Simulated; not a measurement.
## Which way does GaAs + AlP ⇌ GaP + AlAs run?

Plane-wave DFT with scalar-relativistic PAW potentials, cutoff 500 eV, Γ-centred meshes chosen by cell and gap, Gaussian smearing with energies taken to zero width. Every cell was relaxed (cell and atoms) in a run of its own, within the symmetry of its start. Functional: r2SCAN.

Total energies hold large constants for each element; a whole number of eV per atom of each element is taken off below, which cancels in a balanced reaction.

| compound | lowest structure computed | structures tried | V (Å³/atom) | gap on mesh (eV) | E (eV per formula unit, common shift removed) |
| --- | --- | --- | --- | --- | --- |
| GaAs | F-43m | 3 | 22.74 | 0.96 | -0.7544 |
| AlP | F-43m | 3 | 20.55 | 1.93 | -2.0662 |
| GaP | F-43m | 3 | 20.25 | 1.90 | -1.4829 |
| AlAs | F-43m | 4 | 22.88 | 1.81 | -1.2435 |

**Question.** Work out the reaction energy at 0 K.

**Answer.** ΔE = E(GaP) + E(AlAs) − E(GaAs) − E(AlP) = 0.094 eV, or 9.1 kJ per mole of reaction (23.6 meV/atom). The left side is lower: Ga takes As and Al takes P. All four are computed as solids; where they are solids at ordinary conditions entropy changes little. A lower structure that wasn't tried would shift the value, and mixed crystals may lie lower than either side.

Run times: 4 timed runs behind this (r2SCAN cell relaxation; inputs of 2 atoms) took 3.3 to 7.1 s of wall time each, on 2 to 8 threads of various Intel Xeon processors. Launch command of the longest: `dft run input.yaml --threads 2 --pin off --max-ram 5120MiB --backend cpu --events-out ev --progress --plain --runs-dir out`. The hosts were shared with other jobs. The program was a development build.
